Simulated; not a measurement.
**AgB2 under strain**

These are results of DFT PBEsol, scalar-relativistic, plane waves, PAW, not measurements. Run with 420 eV cutoff, 18×18×14 k-mesh, Gaussian smearing of 0.10 eV, no spin polarisation.

Starting point, cell and atoms relaxed:

```xyz
3
Lattice="3.0060 0.0000 0.0000 -1.5030 2.6033 0.0000 0.0000 0.0000 3.9485" Properties=species:S:1:pos:R:3 pbc="T T T"
Ag    0.0000    0.0000    0.0000
B     0.0000    1.7355    1.9742
B     1.5030    0.8678    1.9742
```

Deformation: biaxial strain in the a-b plane, with the length and tilt of c and the atoms relaxed, all within the symmetry that the strain leaves. Energies are extrapolated to zero smearing. On this cell's mesh the reference holds a stress of up to 0.22 GPa.

| strain (%) | ΔE (meV/atom) | a (Å) | b (Å) | c (Å) |
| --- | --- | --- | --- | --- |
| -3.0 | 27.5 | 2.916 | 2.916 | 4.039 |
| -2.0 | 12.2 | 2.946 | 2.946 | 4.008 |
| -1.0 | 3.2 | 2.976 | 2.976 | 3.976 |
| +0.0 | 0.0 | 3.006 | 3.006 | 3.948 |
| +1.0 | 2.2 | 3.036 | 3.036 | 3.914 |
| +2.0 | 9.5 | 3.066 | 3.066 | 3.886 |
| +3.0 | 21.7 | 3.096 | 3.096 | 3.858 |

Q: What stiffness (1/V) d²E/dε² at zero strain does a cubic fit over all points give?

A: A cubic fit gives (1/V) d²E/dε² = 852 GPa at zero strain (twice the biaxial modulus).

Q: How does the free axis c answer a small strain?

A: Between the innermost points its strain is -0.78 times the applied one.

Wall times with 3 atoms in the input, where recorded: PBEsol single point, 7.9 s on one thread of Arm Neoverse V1; PBEsol cell relaxation (6 runs), 26 to 42 s each on one thread of Arm Neoverse V2. Launch command: `dft run input.yaml --threads 1 --pin off --max-ram 2560MiB --backend cpu --events-out ev --progress --plain --runs-dir out`. The times give a sense of scale, and aren't a controlled comparison. The hosts were shared, and the program was a development build.
